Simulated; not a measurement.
# HfBrN: ab initio molecular dynamics

This session takes HfBrN and sets out to follow short trajectories in a supercell.

Program: an electronic-structure code. Level of theory: DFT PBE+D3(BJ), scalar-relativistic, plane waves, PAW. These are calculated values, not measurements.

## 1. Starting point

Symmetry: Pmmn, No. 59, orthorhombic system. The conventional cell has a = 3.561 Å, b = 4.117 Å, c = 8.644 Å, α = 90.00°, β = 90.00°, γ = 90.00°. Hf (site symmetry mm2) has 4 N at 2.12 to 2.16 Å and 2 Br at 2.73 Å as nearest neighbours. Br (site symmetry mm2) has 2 Hf at 2.73 Å as nearest neighbours. N (site symmetry mm2) is surrounded by 4 Hf at 2.12 to 2.16 Å.

Structure file:

```
CELL_PARAMETERS angstrom
3.56090 0.00000 0.00000
0.00000 4.11650 0.00000
0.00000 0.00000 8.64400
ATOMIC_POSITIONS crystal
Hf 0.00000 0.50000 0.10000
Hf 0.50000 0.00000 0.90000
Br 0.50000 0.50000 0.33930
Br 0.00000 0.00000 0.66070
N 0.50000 0.50000 0.95900
N 0.00000 0.00000 0.04100
```

Source of the structure: the Crystallography Open Database.

## 2. Quick check of gap, pressure and forces

Input file input.yaml:

```yaml
crystal:
  lattice:
    - [3.5609, 0.0, 0.0]
    - [0.0, 4.1165, 0.0]
    - [0.0, 0.0, 8.644]
  atoms:
    - { symbol: Hf, position: [0.0, 0.5, 0.1] }
    - { symbol: Hf, position: [0.5, 0.0, 0.9] }
    - { symbol: Br, position: [0.5, 0.5, 0.3393] }
    - { symbol: Br, position: [0.0, 0.0, 0.6607] }
    - { symbol: "N", position: [0.5, 0.5, 0.959] }
    - { symbol: "N", position: [0.0, 0.0, 0.041] }
basis:
  ecutwfc: 420
kpoints:
  mp_grid: { grid: [6, 4, 2] }
hamiltonian:
  xc: pbe
  dispersion: d3bj
scf:
  occupations: { method: gaussian, width: 0.1 }
output:
  forces: true
  stress: true
  eigenvalues: true
```

Run with:

```console
dft run input.yaml --threads 4 --pin off --max-ram 5120MiB --backend cpu --events-out ev --progress --plain --runs-dir out
```

What it wrote, shortened:

```text
Warning: RAYON_NUM_THREADS=4 ignored (pool sized by the plan → 4); use --threads N
[...]
Pseudopotentials: kind: paw
Pseudopotential: Hf, paw, valence charge 26, recommended cutoff 420 eV (normal), Hf.paw
Pseudopotential: Br, paw, valence charge 7, recommended cutoff 420 eV (normal), Br.paw
Pseudopotential: N, paw, valence charge 5, recommended cutoff 420 eV (normal), N.paw
Functional definition: PBE
[...]
Crystal: 6 atoms, lattice volume = 126.708 Å³
Basis set: ecut = 420 eV, 2439 PW (Γ), exchange–correlation on 48×60×120 points (8 copies of the dense FFT grid, shifted against one another)
Bands: 46, of which v1, the nominal top of the filled ones, is band 38 counted from 1 (37 counted from 0)
Symmetry: 8 space group operations
Space group: Pmmn (ITA 59), of the structure as read, at distance tolerance 5.0e-5 Å
k-points: 24 of 48
[...]
SCF iter   1: F=—  HF=-37788.479446 eV  |F-HF|=—  |Δ(HF+E_count)|=         —  Δρ=1.42e-3  dr2=8.76e-4  ethr=1.77e-3  ⟨swp⟩=6.0  Hψ=4184  notcnv=0
[...]
SCF iter   7: F=-37788.480913 eV  HF=-37788.480913 eV  |F-HF|=3.58e-9  |Δ(HF+E_count)|=   2.21e-7  Δρ=3.15e-6  dr2=1.68e-8  ethr=1.32e-10  ⟨swp⟩=9.5  Hψ=5019  notcnv=0
[...]
SCF converged after 7 iterations
Free energy (F): -37788.480913 eV
[...]
E sigma→0 (E₀):  -37788.480913 eV
Fermi energy:    9.755157 eV
[...]
--- Forces (eV/Å), atoms counted from 1 ---
  atom   1  Hf     0.00000000     0.00000000    -0.18452271
  atom   2  Hf     0.00000000     0.00000000     0.18452271
  atom   3  Br     0.00000000     0.00000000     0.02824685
  atom   4  Br     0.00000000     0.00000000    -0.02824685
  atom   5  N      0.00000000     0.00000000     0.34160496
  atom   6  N      0.00000000     0.00000000    -0.34160496
[...]
--- Stress (GPa, compression-positive) ---
       -1.056113       0.000000       0.000000
        0.000000       0.779090       0.000000
        0.000000       0.000000      -0.593881
  P = ⅓ Tr σ = -0.2903 GPa (-2.903 kbar)
--- Band table (eV; the first three rows and the last of 24) ---
[...]
```

Run time: 2 s. Hardware: 4 threads of Arm Neoverse V2, shared host; peak memory 0.5 GiB.

No relaxation comes first: the listed cell is the starting point.

## 3. Reference: the perfect supercell

Input file input.yaml:

```yaml
crystal:
  lattice:
    - [3.5609, 4.1165, 0.0]
    - [-7.1218, 4.1165, 0.0]
    - [0.0, 0.0, 8.644]
  atoms:
    - { symbol: Hf, position: [0.6666666667, 0.8333333333, 0.1] }
    - { symbol: Hf, position: [0.3333333333, 0.1666666667, 0.1] }
    - { symbol: Hf, position: [0.0, 0.5, 0.1] }
    - { symbol: Hf, position: [0.5, 0.5, 0.9] }
    - { symbol: Hf, position: [0.1666666667, 0.8333333333, 0.9] }
    - { symbol: Hf, position: [0.8333333333, 0.1666666667, 0.9] }
    - { symbol: Br, position: [0.8333333333, 0.6666666667, 0.3393] }
    - { symbol: Br, position: [0.5, 1.0, 0.3393] }
    - { symbol: Br, position: [0.1666666667, 0.3333333333, 0.3393] }
    - { symbol: Br, position: [0.3333333333, 0.6666666667, 0.6607] }
    - { symbol: Br, position: [0.0, 0.0, 0.6607] }
    - { symbol: Br, position: [0.6666666667, 0.3333333333, 0.6607] }
    - { symbol: "N", position: [0.8333333333, 0.6666666667, 0.959] }
    - { symbol: "N", position: [0.5, 1.0, 0.959] }
    - { symbol: "N", position: [0.1666666667, 0.3333333333, 0.959] }
    - { symbol: "N", position: [0.3333333333, 0.6666666667, 0.041] }
    - { symbol: "N", position: [0.0, 0.0, 0.041] }
    - { symbol: "N", position: [0.6666666667, 0.3333333333, 0.041] }
  symmetry: { detect: false }
basis:
  ecutwfc: 420
kpoints:
  mp_grid: { grid: [2, 1, 1], shift: [0.5, 0.0, 0.0] }
hamiltonian:
  xc: pbe
  dispersion: d3bj
scf:
  occupations: { method: gaussian, width: 0.1 }
output:
  forces: true
  stress: true
  eigenvalues: true
```

Run with:

```console
dft run input.yaml --threads 4 --pin off --max-ram 5120MiB --backend cpu --events-out ev --progress --plain --runs-dir out
```

What it wrote, shortened:

```text
Warning: RAYON_NUM_THREADS=4 ignored (pool sized by the plan → 4); use --threads N
[...]
[... 5 set-up lines as earlier in the session ...]
[...]
Crystal: 18 atoms, lattice volume = 380.123 Å³
Basis set: ecut = 420 eV, 7395 PW (Γ), exchange–correlation on 80×120×120 points (8 copies of the dense FFT grid, shifted against one another)
Bands: 137, of which v1, the nominal top of the filled ones, is band 114 counted from 1 (113 counted from 0)
Symmetry: 1 space group operations
k-points: 1 of 2 (time reversal used)
[...]
SCF iter   1: F=—  HF=-113365.057453 eV  |F-HF|=—  |Δ(HF+E_count)|=         —  Δρ=2.61e-3  dr2=2.69e-2  ethr=1.77e-3  ⟨swp⟩=6.0  Hψ=528  notcnv=0
[...]
SCF iter   8: F=-113365.059354 eV  HF=-113365.059354 eV  |F-HF|=2.98e-8  |Δ(HF+E_count)|=   5.03e-7  Δρ=2.76e-6  dr2=4.58e-8  ethr=4.39e-11  ⟨swp⟩=10.0  Hψ=637  notcnv=0
[...]
SCF converged after 8 iterations
Free energy (F): -113365.059354 eV
[...]
E sigma→0 (E₀):  -113365.059354 eV
Fermi energy:    9.841679 eV
[...]
--- Forces (eV/Å), atoms counted from 1 ---
  atom   1  Hf    -0.00000557     0.00002384    -0.04812874
  atom   2  Hf    -0.00001697    -0.00001356    -0.04813633
  atom   3  Hf     0.00002180    -0.00001001    -0.04812793
  atom   4  Hf     0.00000625    -0.00001898     0.04819583
  atom   5  Hf    -0.00001492     0.00000841     0.04817524
  atom   6  Hf     0.00001037     0.00001275     0.04820626
  atom   7  Br     0.00000044     0.00000033     0.05132033
  atom   8  Br    -0.00000020    -0.00000068     0.05132192
[...]
--- Stress (GPa, compression-positive) ---
       -1.030679      -0.322577      -0.000001
       -0.322577       0.728881      -0.000000
       -0.000001      -0.000000       0.171959
  P = ⅓ Tr σ = -0.0433 GPa (-0.433 kbar)
--- Band table (eV) ---
[...]
```

Run time: 2.1 s. Hardware: 4 threads of Arm Neoverse V2, shared host; peak memory 0.61 GiB.

## 4. Dynamics at 1800 K

58 steps of 1 fs with no thermostat (constant energy), velocities drawn for 1800 K, at 1.06 times the reference volume.

input.yaml: that of step 3 with these lines changed.

```diff
@@ -2,5 +2,5 @@
   lattice:
-    - [3.5609, 4.1165, 0.0]
-    - [-7.1218, 4.1165, 0.0]
-    - [0.0, 0.0, 8.644]
+    - [3.6307392994, 4.1972361835, 0.0]
+    - [-7.2614785987, 4.1972361835, 0.0]
+    - [0.0, 0.0, 8.813533237]
   atoms:
@@ -24,3 +24,2 @@
     - { symbol: "N", position: [0.6666666667, 0.3333333333, 0.041] }
-  symmetry: { detect: false }
 basis:
@@ -33,3 +32,5 @@
 scf:
-  occupations: { method: gaussian, width: 0.1 }
+  occupations: { method: fermi_dirac, width: 0.1551 }
+  lower_state_search: "off"
+  convergence: { dr2_threshold: 1.0e-07 }
 output:
@@ -37,2 +38,8 @@
   stress: true
-  eigenvalues: true
+md:
+  timestep: 1.0
+  n_steps: 58
+  ensemble: nve
+  temperature: 1800.0
+  initial_velocities: maxwell_boltzmann
+  seed: 52553
```

Run with:

```console
dft run input.yaml --threads 4 --pin off --max-ram 5120MiB --backend cpu --events-out ev --progress --plain --runs-dir out
```

What it wrote, shortened:

```text
Warning: md: disabling space-group detection — thermal motion breaks the input geometry's symmetry, so no spatial operation reduces the k-mesh or symmetrises the density; time reversal is kept, so that k and −k are solved as one point where they differ and the mesh holds both, and exact [...]
Warning: output.stress: scf.convergence.dr2_threshold = 1e-7 eV (the SCF's general default) is looser than the 1.8e-9 eV advised for a printed stress (1e-10 eV for each atom of the cell: 18). What an SCF threshold leaves in a stress goes as its square root, and in the free energy as the [...]
Warning: RAYON_NUM_THREADS=4 ignored (pool sized by the plan → 4); use --threads N
band count auto-derived: 140 (N_el = 228.0; filled up to band 114; 137 by the electrons, moments and atoms)
[...]
[... 5 set-up lines as earlier in the session ...]
[...]
Crystal: 18 atoms, lattice volume = 402.930 Å³
[...]
Bands: 140, of which v1, the nominal top of the filled ones, is band 114 counted from 1 (113 counted from 0)
[... 1 set-up line as earlier in the session ...]
k-points: 1 of 2 (time reversal used)
[...]
SCF iter   1: F=—  HF=-113364.621123 eV  |F-HF|=—  |Δ(HF+E_count)|=         —  Δρ=2.45e-3  dr2=2.73e-2  ethr=1.77e-3  ⟨swp⟩=6.0  Hψ=552  notcnv=0
[...]
md step     0: t =     0.00 fs  T =  1800.0 K  F+E_penalty+E_count = -113364.62284514 eV  E_kin = 3.955356 eV  conserved = -113360.66748918 eV  P_inst = -4.6991 GPa  (8 SCF iters)
[...]
md step     2: t =     2.00 fs  T =  1804.5 K  F+E_penalty+E_count = -113364.63281243 eV  E_kin = 3.965337 eV  conserved = -113360.66747579 eV  P_inst = -4.4715 GPa  (7 SCF iters)
[...]
md step     4: t =     4.00 fs  T =  1780.2 K  F+E_penalty+E_count = -113364.57921337 eV  E_kin = 3.911883 eV  conserved = -113360.66733021 eV  P_inst = -4.1638 GPa  (7 SCF iters)
[...]
md step     6: t =     6.00 fs  T =  1731.5 K  F+E_penalty+E_count = -113364.47186505 eV  E_kin = 3.804788 eV  conserved = -113360.66707750 eV  P_inst = -3.7865 GPa  (3 SCF iters)
md step     7: t =     7.00 fs  T =  1700.2 K  F+E_penalty+E_count = -113364.40308593 eV  E_kin = 3.736160 eV  conserved = -113360.66692579 eV  P_inst = -3.5763 GPa  (2 SCF iters)
md step     8: t =     8.00 fs  T =  1666.0 K  F+E_penalty+E_count = -113364.32759075 eV  E_kin = 3.660827 eV  conserved = -113360.66676378 eV  P_inst = -3.3548 GPa  (3 SCF iters)
```

## 5. More of the same log: dynamics (nve) at 1800 K, volume x 1.06

Output, continued, shortened:

```text
md step     9: t =     9.00 fs  T =  1629.9 K  F+E_penalty+E_count = -113364.24812109 eV  E_kin = 3.581524 eV  conserved = -113360.66659701 eV  P_inst = -3.1245 GPa  (2 SCF iters)
[...]
md step    21: t =    21.00 fs  T =  1342.6 K  F+E_penalty+E_count = -113363.61716561 eV  E_kin = 2.950342 eV  conserved = -113360.66682363 eV  P_inst = -0.4017 GPa  (4 SCF iters)
[...]
md step    33: t =    33.00 fs  T =   934.4 K  F+E_penalty+E_count = -113362.71925403 eV  E_kin = 2.053198 eV  conserved = -113360.66605588 eV  P_inst = 1.6057 GPa  (2 SCF iters)
[...]
md step    45: t =    45.00 fs  T =   788.0 K  F+E_penalty+E_count = -113362.39872308 eV  E_kin = 1.731599 eV  conserved = -113360.66712376 eV  P_inst = 2.3181 GPa  (2 SCF iters)
[...]
E sigma→0 (E₀):  -113361.923956 eV
Entropy (-TS):   -0.001155 eV (-0.064 meV/atom)
Fermi energy:    8.916867 eV
[...]
--- Forces (eV/Å), atoms counted from 1 ---
  atom   1  Hf    -1.07692288    -0.30655650    -0.90794908
  atom   2  Hf    -0.27221965     1.40061701     0.22610493
  atom   3  Hf    -0.76692946    -2.09963582     0.31459120
  atom   4  Hf     0.60954672    -0.56437641    -0.14678125
  atom   5  Hf     1.29184279     0.52937280     0.32210450
  atom   6  Hf     0.56020841    -3.98395634    -1.69437966
  atom   7  Br    -1.35466252     0.30203573     0.86614940
  atom   8  Br     0.49335007     0.05600504     0.46261631
[...]
--- Stress (GPa, compression-positive) ---
        0.952204      -0.086515      -1.895966
       -0.086515       1.268358       0.444413
       -1.895966       0.444413       4.114180
  P = ⅓ Tr σ = 2.1116 GPa (21.116 kbar)
--- MD trajectory: 58 steps, t = 0.0 → 58.0 fs ---
  final state: T = 572.8 K   F+E_penalty+E_count = -113361.92453333 eV   E_kin = 1.258616 eV
  conserved energy: peak-to-peak 1.698e-3 eV (9.435e-5 eV/atom) over 58.0 fs
```

Wall time 88 s (4 threads of Arm Neoverse V2, shared host); peak memory 0.67 GiB.

## 6. Along the run

One row in 3; energies are changes from the first frame, and the pressure holds the kinetic part:

```
time (fs)  T (K)  potential (meV/atom)  conserved (meV/atom)  pressure (GPa)
      0.0   1800                   0.0                  0.00            -4.7
      3.0   1796                   0.5                  0.00            -4.3
      6.0   1732                   8.4                  0.02            -3.8
      9.0   1630                  20.8                  0.05            -3.1
     12.0   1523                  33.9                  0.07            -2.4
     15.0   1438                  44.3                  0.08            -1.7
     18.0   1383                  50.9                  0.07            -1.0
     21.0   1343                  55.9                  0.04            -0.4
     24.0   1286                  62.8                  0.02             0.2
     27.0   1191                  74.4                  0.02             0.7
     30.0   1063                  90.0                  0.05             1.2
     33.0    934                 105.8                  0.08             1.6
     36.0    840                 117.3                  0.09             1.9
     39.0    797                 122.5                  0.08             2.1
     42.0    791                 123.2                  0.05             2.2
     45.0    788                 123.6                  0.02             2.3
     48.0    759                 127.1                  0.01             2.4
     51.0    698                 134.6                  0.03             2.5
     54.0    626                 143.4                  0.06             2.6
     57.0    578                 149.3                  0.08             2.5
```

Frames as positions (Å) and forces (eV/Å):

```xyz
18
Lattice="3.631 4.197 0.000 -7.261 4.197 0.000 0.000 0.000 8.814" Properties=species:S:1:pos:R:3:forces:R:3 pbc="T T T" time_fs=39.0 T_K=797
Hf   -3.554    6.278    0.886   -2.122    0.140    0.011
Hf    0.069    2.072    0.845    1.080   -0.078   -0.917
Hf   -3.541    2.132    0.838   -1.921    0.848   -1.292
Hf   -1.821    4.195    8.002   -0.052    1.616   -1.465
Hf   -5.486    4.137    7.980    0.367    1.414    0.937
Hf    1.778    4.381    7.986    1.052   -2.111   -0.875
Br   -1.575    6.017    2.816   -0.931    0.046    1.121
Br   -5.506    6.228    2.923    0.048    0.051    0.442
Br   -1.935    2.287    2.809    0.891   -0.006    1.041
Br   -4.087    4.161    5.813    2.675   -0.019   -0.327
Br    0.342   -0.071    5.952   -3.564    0.038   -1.174
Br   -0.271    4.159    5.940    0.874    0.096   -0.945
N    -1.888    6.393    8.655    2.126   -1.022   -0.713
N    -5.429    6.229    8.591   -1.115    1.053    0.201
N    -1.770    2.220    8.463    0.031   -1.675    0.317
N    -3.618    4.292    0.093    0.129   -1.336    1.858
N    -0.090   -0.031    0.297   -0.511    1.213    0.552
N    -0.018    4.312    0.180    0.941   -0.265    1.229
18
Lattice="3.631 4.197 0.000 -7.261 4.197 0.000 0.000 0.000 8.814" Properties=species:S:1:pos:R:3:forces:R:3 pbc="T T T" time_fs=58.0 T_K=573
Hf   -3.564    6.282    0.887   -1.077   -0.307   -0.908
Hf    0.117    2.065    0.818   -0.272    1.401    0.226
Hf   -3.530    2.159    0.798   -0.767   -2.100    0.315
Hf   -1.814    4.224    8.016    0.610   -0.564   -0.147
Hf   -5.494    4.151    8.031    1.292    0.529    0.322
Hf    1.776    4.415    8.002    0.560   -3.984   -1.694
Br   -1.514    5.885    2.787   -1.355    0.302    0.866
Br   -5.525    6.196    2.908    0.493    0.056    0.463
Br   -1.947    2.379    2.780    1.117   -0.184    1.033
Br   -4.171    4.142    5.806    3.107    0.079    0.096
Br    0.326   -0.105    5.964   -3.604    0.009   -0.674
Br   -0.359    4.145    5.951    1.062    0.090   -0.998
N    -1.778    6.183    8.521   -1.434    1.964    0.499
N    -5.419    6.297    8.589    1.244   -0.578   -0.035
N    -1.730    2.083    8.396   -0.257    2.203    0.835
N    -3.634    4.054    0.338    0.109    3.357   -0.652
N    -0.005    0.076    0.285   -0.266   -1.839    0.841
N     0.063    4.227    0.294   -0.562   -0.434   -0.387
```

Pair distribution functions g(r) over the second half, up to half the cell's height:

```
r (Å)  Hf-N  Br-Hf  N-N
 1.75   0.0    0.0  0.0
 1.85   0.1    0.0  0.0
 1.95   2.9    0.0  0.0
 2.05  14.7    0.0  0.0
 2.15  18.8    0.0  0.0
 2.25   6.5    0.0  0.0
 2.35   2.7    0.0  0.0
 2.45   1.0    1.0  0.0
 2.55   0.0    4.8  0.0
 2.65   0.0    2.3  1.0
```

## 7. Summary of results

| quantity | value |
| --- | --- |
| mean temperature, second half (1800 K run) | 788 K, spread 135 K |
| mean pressure, second half (1800 K run) | 2.1 GPa |
| mean potential energy above the perfect cell (1800 K run) | 148 meV/atom |
| mean square move, first to last frame (1800 K run) | Br 0.17, Hf 0.02, N 0.01 Å² |
| largest change of the conserved energy (1800 K run) | 0.09 meV/atom |

**Reading.** Over the second half of the 1800 K run the temperature averages 788 K, with a standard deviation of 135 K; without a thermostat part of the starting kinetic energy has gone into potential energy. The conserved energy moves by 0.09 meV/atom, 0.0 % of the kinetic energy at the starting temperature, which is small. Among the stored frames no atom gets farther than 0.5 Å from its first place (drift of the whole removed), against a shortest distance of 2.16 Å, so within this short run the atoms stay near their sites. Runs this short are not equilibrated, so the means are rough. These runs have no spin-orbit coupling; with Hf it would split and shift bands.
